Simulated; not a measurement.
The system is ZnNi3C.

```
Zn Ni C
1.0
     3.76625    0.00000    0.00000
     0.00000    3.76625    0.00000
     0.00000    0.00000    3.76625
Zn Ni C
1 3 1
Direct
  0.00000 0.00000 0.00000
  0.50000 0.00000 0.50000
  0.50000 0.50000 0.00000
  0.00000 0.50000 0.50000
  0.50000 0.50000 0.50000
```

The cell comes from a database or a generator and needn't be the stable form of this composition.

Base run:

| Item | Value |
| --- | --- |
| Program | unnamed code |
| Functional | PBE |
| Potentials or basis | built-in PAW |
| Cutoff | 420 eV (not typed: the program's choice for these potentials) |
| k mesh | 6 × 6 × 6 |
| Occupations | fermi-dirac, width 0.05 eV |
| Spin | collinear spin, ferromagnetic start |
| Starting moments | [0.0, 1.2666666667, 1.2666666667, 1.2666666667, 0.0] μB |
| Fixed moment | 3.8 μB |

Its results: pressure 11.8 GPa; site moments Zn +0.12; Ni +0.97; C +0.28 μB.

Problem. After a change of settings the same cell gave: pressure 7.2 GPa; site moments Zn +0.05; Ni +0.79; C +0.24 μB. Which change was it?
A. fixed moment from 3.8 μB to 3 μB; moments at the start from [0.0, 1.27, 1.27, 1.27, 0.0] to [0.0, 1.0, 1.0, 1.0, 0.0]
B. fixed moment from 3.8 μB to 6 μB; moments at the start from [0.0, 1.27, 1.27, 1.27, 0.0] to [0.0, 2.0, 2.0, 2.0, 0.0]
C. fixed moment from 3.8 μB to 4.5 μB; moments at the start from [0.0, 1.27, 1.27, 1.27, 0.0] to [0.0, 1.5, 1.5, 1.5, 0.0]
D. fixed moment from 3.8 μB to 2.2 μB; moments at the start from [0.0, 1.27, 1.27, 1.27, 0.0] to [0.0, 0.73, 0.73, 0.73, 0.0]

Solution. A.

Caveats: the total moment is fixed, so each spin has its own Fermi level; the thresholds are loose for stress.

Cost: 7 timed runs behind this (PBE single point; inputs of 5 atoms) took 4.2 to 6.5 s of wall time each (median 5.4 s), on 2 threads of Arm Neoverse V1. Launch command: `dft run input.yaml --threads 2 --pin off --max-ram 5632MiB --backend cpu --events-out ev --progress --plain --runs-dir out`. The hosts were shared, and the program was a development build.
